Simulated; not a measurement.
The system is TaP.

```xyz
4
Lattice="-1.6625 1.6625 5.7007 1.6625 -1.6625 5.7007 1.6625 1.6625 -5.7007" Properties=species:S:1:pos:R:3 pbc="T T T"
Ta    0.0000    0.0000    8.5463
Ta    1.6625    0.0000    5.6960
P     0.0000    0.0000    1.8974
P     0.0000    1.6625    4.7477
```

The cell is a database's computed one.

Base run:

- Program: an electronic-structure code
- Functional: RPBE
- Potentials or basis: built-in PAW
- Cutoff: 420 eV (not typed: the program's choice for these potentials)
- k mesh: 11 × 11 × 11
- Occupations: fermi-dirac, width 0.05 eV
- Spin: no spin polarisation

Its results: band gap on the k mesh none (metal or under the smearing width); pressure 4.6 GPa; largest force 0.012 eV/Å.

**Question.** The run is repeated on the same cell with these changes: functional from RPBE to LDA. What comes out?

**Answer.** Band gap on the k mesh none (metal or under the smearing width); pressure -7.9 GPa; largest force 0.012 eV/Å.

LDA binds more tightly than RPBE, so the same cell stands under less pressure.

Caveats: spin-orbit coupling is left out, which moves the levels of the heavy elements; the PAW data sets come from PBE, with cores solved anew for the run's functional, which leaves a small shift of forces and pressure.

Wall times with 4 atoms in the input: LDA band structure, 30 s; RPBE band structure, 35 s. They ran on one thread of Intel Xeon at 2.3 GHz. Launch command: `dft run input.yaml --threads 1 --pin off --max-ram 3584MiB --backend cpu --events-out ev --progress --plain --runs-dir out`. Each time covers all that its run computed. The hosts were shared, so the times are rough. The program was a development build.
